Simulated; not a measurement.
B2W:

```
W B
1.0
     3.02000    0.00000    0.00000
    -1.51000    2.61540    0.00000
     0.00000    0.00000    3.05000
W B
1 2
Cartesian
  0.0000 0.0000 0.0000
  1.5100 0.8718 1.5250
  0.0000 1.7436 1.5250
```

```yaml
Program: an electronic-structure code
Task: relaxation of cell and atoms
Functional: PBE
Potentials_or_basis: built-in PAW
Cutoff: "420 eV (not typed: the program's choice for these potentials)"
k_mesh: 10 × 10 × 9
Occupations: fermi-dirac, width 0.05 eV
Spin: no spin polarisation
```

At the start: volume 8.03 Å³/atom.

**Question.** How do energy, volume and symmetry change on relaxing?

**Answer.** It ends after 11 steps and the volume is 8.86 Å³/atom (+10.3 %); space group P6/mmm (No. 191, to 0.05 Å).

The path:
```csv
step,energy change (eV),largest force (eV/Å),volume (Å³)
1,0.0000,0.0000,24.09
2,-0.2860,0.0000,26.00
3,-0.3140,0.0000,26.44
4,-0.3204,0.0000,26.78
5,-0.3290,0.0000,26.61
6,-0.3294,0.0000,26.55
7,-0.3294,0.0000,26.54
8,-0.3294,0.0000,26.55
9,-0.3359,0.0000,26.55
10,-0.3359,0.0000,26.57
11,-0.3359,0.0000,26.57
```

Final structure:
```yaml
crystal:
  lattice:
    - [3.02745, 0.00000, 0.00000]
    - [-1.51373, 2.62185, 0.00000]
    - [0.00000, 0.00000, 3.34725]
  atoms:
    - { symbol: W, position: [0.00000, 0.00000, 0.00000] }
    - { symbol: B, position: [0.66667, 0.33333, 0.50000] }
    - { symbol: B, position: [0.33333, 0.66667, 0.50000] }
```

Caveat: the plane-wave basis is chosen anew once the cell has moved, so the energies of steps on either side of that aren't comparable.

The PBE cell relaxation behind this (3 atoms in its input) took 8.8 s of wall time on 2 threads of Arm Neoverse V2, with a peak memory of 0.32 GiB. The command was `dft run input.yaml --threads 2 --pin off --max-ram 5632MiB --backend cpu --events-out ev --progress --plain --runs-dir out`. The host was shared with other jobs. The program was a development build.
